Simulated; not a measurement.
**What a change of settings does to a run on SrHg**

The cell is COD entry 1523313, as deposited and not checked against the literature; nothing was relaxed.

First run: DFT, PBE, all-electron LAPW, scalar-relativistic.

Command: `dft run input.yaml --threads 1 --pin off --max-ram 2048MiB --backend cpu --events-out ev --progress --plain --runs-dir out` The run took 12 s on 1 thread of Arm Neoverse V1, on a shared host, peak memory 0.31 GiB.

```yaml
crystal:
  lattice:
    - [3.955, 0.0, 0.0]
    - [0.0, 3.955, 0.0]
    - [0.0, 0.0, 3.955]
  atoms:
    - { symbol: Sr, position: [0.5, 0.5, 0.5] }
    - { symbol: Hg, position: [0.0, 0.0, 0.0] }
kpoints:
  mp_grid: { grid: [8, 8, 8] }
scf:
  occupations: { method: gaussian, width: 0.2 }
hamiltonian:
  xc: pbe
  pseudopotentials: { kind: all_electron, lapw: { basis_error: 0.001 } }
output:
  forces: true
  stress: true
  eigenvalues: true
```

Result: converged; pressure 1.31 GPa; no gap on the k mesh; 10 SCF iterations.

No spin–orbit coupling, which matters for the heavy atoms here.

A second input differs as follows:

```diff
@@ -10,5 +10,7 @@
   mp_grid: { grid: [8, 8, 8] }
 scf:
-  occupations: { method: gaussian, width: 0.2 }
+  occupations: { method: fermi_dirac, width: 0.3 }
+  n_extra_bands: 0
+  max_iter: 80
 hamiltonian:
   xc: pbe
```

Task: What is wrong with it, and what does the program do?

Result: The fault is too few bands. The run refused before any iteration. The log ends:
```
Error: inconsistent input (scf.n_extra_bands, scf.occupations.method): n_bands = 30 leaves no empty band above the 30 bands per channel that the deck's 60 electrons occupy, and the occupations search for the Fermi level (a smearing at a finite width, or tetrahedra): a level found among occupied bands alone can fill a metal as an insulator; raise scf.n_extra_bands until at least 31 bands are solved (omitted, it auto-derives to 38) (see scf.n_extra_bands in the input reference)
```
